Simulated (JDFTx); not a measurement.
# HgS (F-43m) in JDFTx: notebook

The runs below take HgS through single point, with LDA, PBE.

Program: JDFTx 1.7.0 (patched build). These are calculated values, not measurements. Logs are shortened: lines on timing, memory, paths and dates and some standing lists are left out, and cuts for length are marked. The log counts tension as positive stress, the text compression.

### Step 1. Starting point

Symmetry: F-43m, No. 216, cubic system. Conventional cell: a = 5.852 Å, b = 5.852 Å, c = 5.852 Å, α = 90.00°, β = 90.00°, γ = 90.00°. Hg (site symmetry -43m) is surrounded by 4 S at 2.53 Å. Around S (site symmetry -43m) lie 4 Hg at 2.53 Å.

Measurements of this composition are mostly on another form, of space group No. 152.

### Step 2. Single point, LDA

Contents of HgS.in:

```
lattice \
    0.0000000000     2.9258500000     2.9258500000 \
    2.9258500000     0.0000000000     2.9258500000 \
    2.9258500000     2.9258500000     0.0000000000
latt-scale 1.889726124626 1.889726124626 1.889726124626
coords-type Lattice
ion Hg     0.0000000000     0.0000000000     0.0000000000 1
ion S      0.7500000000     0.7500000000     0.7500000000 1

ion-species pseudo/Hg.upf
ion-species pseudo/S.upf
elec-cutoff 30 240
elec-ex-corr lda-PW
kpoint-folding 8 8 8
elec-smearing Fermi 0.0018374661
elec-n-bands 19
electronic-SCF nIterations 100 energyDiffThreshold 1e-09
electronic-minimize nIterations 30 energyDiffThreshold 1e-7
converge-empty-states yes
forces-output-coords Cartesian

dump-name run.$VAR
dump End Ecomponents EigStats BandEigs Kpoints Forces Stress ElecDensity Dtot KEdensity
```

Potentials or basis: PseudoDojo-SR-LDA-0.4.1-standard.

Started as:

```console
$ jdftx -c 1 -i HgS.in -o HgS.out
```

Output:

```text
*************** JDFTx 1.7.0 (patched build) ***************

Input parsed successfully to the following command list (including defaults):
[... the input with its defaults ...]

---------- Setting up symmetries ----------

Found 48 point-group symmetries of the bravais lattice
Found 24 space-group symmetries with basis
Applied RMS atom displacement 0 bohrs to make symmetries exact.

---------- Initializing the Grid ----------
R =
[            0      5.52906      5.52906  ]
[      5.52906            0      5.52906  ]
[      5.52906      5.52906            0  ]
unit cell volume = 338.051
G =
[  -0.568197   0.568197   0.568197  ]
[   0.568197  -0.568197   0.568197  ]
[   0.568197   0.568197  -0.568197  ]
Minimum fftbox size, Smin = [  56  56  56  ]
Chosen fftbox size, S = [  56  56  56  ]

---------- Initializing tighter grid for wavefunction operations ----------
R =
[            0      5.52906      5.52906  ]
[      5.52906            0      5.52906  ]
[      5.52906      5.52906            0  ]
unit cell volume = 338.051
G =
[  -0.568197   0.568197   0.568197  ]
[   0.568197  -0.568197   0.568197  ]
[   0.568197   0.568197  -0.568197  ]
Minimum fftbox size, Smin = [  40  40  40  ]
Chosen fftbox size, S = [  40  40  40  ]

---------- Exchange Correlation functional ----------
Initalized Slater LDA exchange.
Initalized Perdew-Wang LDA correlation.

---------- Setting up pseudopotentials ----------
Width of ionic core gaussian charges (only for fluid interactions / plotting) set to 0

Reading pseudopotential file 'pseudo/Hg.upf':
  'Hg' pseudopotential, 'SLA  PW   NOGX NOGC' functional
  Generated using ONCVPSP code by D. R. Hamann
  20 valence electrons, 4 orbitals, 7 projectors, 1001 radial grid points, with lMax = 3
    5S    l: 0   occupation:  2.0   eigenvalue: -4.356959
    5P    l: 1   occupation:  6.0   eigenvalue: -2.453404
    5D    l: 2   occupation: 10.0   eigenvalue: -0.370031
    6S    l: 0   occupation:  2.0   eigenvalue: -0.261959
  Core radius for overlap checks: 1.57 bohrs.

Reading pseudopotential file 'pseudo/S.upf':
  'S' pseudopotential, 'SLA  PW   NOGX NOGC' functional
  Generated using ONCVPSP code by D. R. Hamann
  6 valence electrons, 2 orbitals, 6 projectors, 1001 radial grid points, with lMax = 2
    3S    l: 0   occupation:  2.0   eigenvalue: -0.635064
    3P    l: 1   occupation:  4.0   eigenvalue: -0.261175
  Core radius for overlap checks: 1.67 bohrs.

Initialized 2 species with 2 total atoms.

Folded 1 k-points by 8x8x8 to 512 k-points.

---------- Setting up k-points, bands, fillings ----------
Adding inversion symmetry to k-mesh for non-inversion-symmetric unit cell.
Reduced to 29 k-points under symmetry.
Computing the number of bands and number of electrons
Calculating initial fillings.
nElectrons:  26.000000   nBands: 19   nStates: 29

----- Setting up reduced wavefunction bases (one per k-point) -----
average nbasis = 2653.041 , ideal nbasis = 2653.131

---------- Setting up ewald sum ----------
Optimum gaussian width for ewald sums = 2.511201 bohr.
Real space sum over 1331 unit cells with max indices [  5  5  5  ]
Reciprocal space sum over 2197 terms with max indices [  6  6  6  ]

---------- Allocating electronic variables ----------
Initializing wave functions:  linear combination of atomic orbitals
Note: number of bands (19) exceeds available atomic orbitals (14)
Hg pseudo-atom occupations:   s ( 2 2 )  p ( 6 )  d ( 10 )
S pseudo-atom occupations:   s ( 2 )  p ( 4 )
	FillingsUpdate:  mu: +0.362638491  nElectrons: 26.000000
LCAOMinimize: Iter:   0  F: -166.6373189040213276  |grad|_K:  3.178e-03  alpha:  1.000e+00
	FillingsUpdate:  mu: +0.323929611  nElectrons: 26.000000
LCAOMinimize: Iter:   1  F: -166.6655508336492915  |grad|_K:  5.639e-05  alpha:  5.353e-01  linmin:  1.726e-01  cgtest: -5.228e-01
	FillingsUpdate:  mu: +0.323762004  nElectrons: 26.000000
[... 4 lines of inner loops ...]
LCAOMinimize: Iter:   4  F: -166.6655642027045303  |grad|_K:  1.375e-07  alpha:  7.963e-01  linmin: -8.960e-05  cgtest: -5.473e-04
	FillingsUpdate:  mu: +0.324140768  nElectrons: 26.000000
LCAOMinimize: Iter:   5  F: -166.6655642027975261  |grad|_K:  5.643e-09  alpha:  9.628e-01  linmin:  2.035e-01  cgtest: -9.679e-01
LCAOMinimize: Converged (|Delta F|<1.000000e-06 for 2 iters).

-------- Electronic minimization -----------
Will mix electronic density at each iteration.
	FillingsUpdate:  mu: +0.324140768  nElectrons: 26.000000
	FillingsUpdate:  mu: +0.317867516  nElectrons: 26.000000
SCF: Cycle:  0   F: -166.736605649534738   dF: -7.104e-02   |Residual|: 9.847e-02   |deigs|: 1.144e-01
	FillingsUpdate:  mu: +0.301520269  nElectrons: 26.000000
SCF: Cycle:  1   F: -166.751479846531652   dF: -1.487e-02   |Residual|: 3.235e-02   |deigs|: 1.190e-02
	FillingsUpdate:  mu: +0.296950321  nElectrons: 26.000000
SCF: Cycle:  2   F: -166.752176322059114   dF: -6.965e-04   |Residual|: 9.339e-03   |deigs|: 2.934e-03
	FillingsUpdate:  mu: +0.297425115  nElectrons: 26.000000
SCF: Cycle:  3   F: -166.752195378602948   dF: -1.906e-05   |Residual|: 2.785e-03   |deigs|: 9.246e-04
	FillingsUpdate:  mu: +0.297742753  nElectrons: 26.000000
SCF: Cycle:  4   F: -166.752198352125561   dF: -2.974e-06   |Residual|: 5.150e-04   |deigs|: 5.161e-04
	FillingsUpdate:  mu: +0.297813920  nElectrons: 26.000000
SCF: Cycle:  5   F: -166.752198814153957   dF: -4.620e-07   |Residual|: 2.294e-04   |deigs|: 2.177e-04
	FillingsUpdate:  mu: +0.297831830  nElectrons: 26.000000
SCF: Cycle:  6   F: -166.752198983667881   dF: -1.695e-07   |Residual|: 5.231e-05   |deigs|: 1.475e-04
	FillingsUpdate:  mu: +0.297824666  nElectrons: 26.000000
SCF: Cycle:  7   F: -166.752199041046282   dF: -5.738e-08   |Residual|: 3.251e-05   |deigs|: 1.396e-04
	FillingsUpdate:  mu: +0.297827007  nElectrons: 26.000000
SCF: Cycle:  8   F: -166.752199063997722   dF: -2.295e-08   |Residual|: 1.564e-05   |deigs|: 1.186e-04
	FillingsUpdate:  mu: +0.297829934  nElectrons: 26.000000
SCF: Cycle:  9   F: -166.752199072672113   dF: -8.674e-09   |Residual|: 8.299e-06   |deigs|: 9.548e-05
	FillingsUpdate:  mu: +0.297830340  nElectrons: 26.000000
SCF: Cycle: 10   F: -166.752199076656382   dF: -3.984e-09   |Residual|: 5.951e-06   |deigs|: 1.491e-04
	FillingsUpdate:  mu: +0.297829389  nElectrons: 26.000000
SCF: Cycle: 11   F: -166.752199078092190   dF: -1.436e-09   |Residual|: 3.952e-06   |deigs|: 9.331e-05
	FillingsUpdate:  mu: +0.297829435  nElectrons: 26.000000
SCF: Cycle: 12   F: -166.752199078761606   dF: -6.694e-10   |Residual|: 4.261e-06   |deigs|: 7.529e-05
	FillingsUpdate:  mu: +0.297829422  nElectrons: 26.000000
SCF: Cycle: 13   F: -166.752199079012911   dF: -2.513e-10   |Residual|: 5.997e-06   |deigs|: 5.872e-05
SCF: Converged (|Delta E|<1.000000e-09 for 2 iters).

Setting wave functions to eigenvectors of Hamiltonian
Converging empty states (this may take a while): |deigs|: 4.963e-04

# Stress tensor in Cartesian coordinates [Eh/a0^3]:
[  5.19106e-05            0            0  ]
[            0  5.19106e-05            0  ]
[            0            0  5.19106e-05  ]

# Ionic positions in lattice coordinates:
ion Hg   0.000000000000000   0.000000000000000   0.000000000000000 1
ion S   0.750000000000000   0.750000000000000   0.750000000000000 1

# Forces in Cartesian coordinates:
force Hg   0.000000000000000   0.000000000000000  -0.000000000000000 1
force S   0.000000000000000   0.000000000000000   0.000000000000000 1

# Energy components:
   Eewald =      -99.0885614760627504
       EH =       52.9132881591032387
     Eloc =     -159.8694300529087968
      Enl =        7.3313029735631288
      Exc =      -30.6129212882151158
 Exc_core =       11.0383360742638938
       KE =       51.5358089990129784
-------------------------------------
     Etot =     -166.7521766112434136
       TS =        0.0000224677694832
-------------------------------------
        F =     -166.7521990790129109

IonicMinimize: Iter:   0  F: -166.752199079012911  |grad|_K:  1.976e-35
IonicMinimize: Converged (|grad|_K<1.000000e-04).

#--- Lowdin population analysis ---
# oxidation-state Hg +1.104
# oxidation-state S -0.882

Dumping 'run.eigStats' ...
	eMin: -3.916522 at state 1 ( [ +0.000000 +0.000000 +0.125000 ] spin 0 )
	HOMO: +0.295756 at state 0 ( [ +0.000000 +0.000000 +0.000000 ] spin 0 )
	mu  : +0.297830
	LUMO: +0.320433 at state 1 ( [ +0.000000 +0.000000 +0.125000 ] spin 0 )
	eMax: +0.751736 at state 28 ( [ +0.250000 +0.500000 -0.250000 ] spin 0 )
	HOMO-LUMO gap: +0.024678
	Optical gap  : +0.030365 at state 1 ( [ +0.000000 +0.000000 +0.125000 ] spin 0 )
Done!
[note: the HOMO, LUMO and gaps printed at the end count levels as full or empty at half filling, so they show a gap where a level is partly filled]
[note: the Lowdin charges miss the electrons that lie outside the files' atomic orbitals]
```

Wall time 65 s (1 thread of Arm Neoverse V2, shared host); peak memory 0.12 GiB.

Results:

- Free energy: -4537.5585 eV
- Pressure: -1.5 GPa
- Band gap on the k mesh: none (metal or under the smearing width)

### Step 3. Single point, PBE

HgS.in, as its differences from that of step 2:

```diff
@@ -11,4 +11,4 @@
 ion-species pseudo/S.upf
-elec-cutoff 30 240
-elec-ex-corr lda-PW
+elec-cutoff 33 264
+elec-ex-corr gga-PBE
 kpoint-folding 8 8 8
@@ -22,2 +22,2 @@
 dump-name run.$VAR
-dump End Ecomponents EigStats BandEigs Kpoints Forces Stress ElecDensity Dtot KEdensity
+dump End Ecomponents EigStats BandEigs Kpoints Forces Stress ElecDensity
```

Potentials or basis: PseudoDojo-SR-PBE-0.5-standard.

Started as:

```console
$ jdftx -c 1 -i HgS.in -o HgS.out
```

Run time: 2 min. Hardware: 1 thread of Arm Neoverse V2, shared host; peak memory 0.13 GiB.

The run converged. Its results:

```yaml
Free_energy: -4527.1808 eV
Pressure: 4.1 GPa
Band_gap_on_the_k_mesh: none (metal or under the smearing width)
```

Levels at points of the mesh, in eV from the Fermi level:
```
           k point  band 10  band 11  band 12  band 13  band 14  band 15  band 16  band 17
(0.00, 0.00, 0.00)    -6.24    -0.51    -0.06    -0.06    -0.06     5.95     5.95     5.95
(0.00, 0.00, 0.50)    -5.83    -5.57    -1.03    -1.03     1.54     6.69     6.69     6.87
(0.00, 0.50, 0.50)    -5.80    -4.92    -2.39    -2.39     3.17     3.38     8.46    10.19
```

Caveat: the empty levels aren't tightly converged. The run has no spin-orbit coupling, so splittings on Hg are missing.
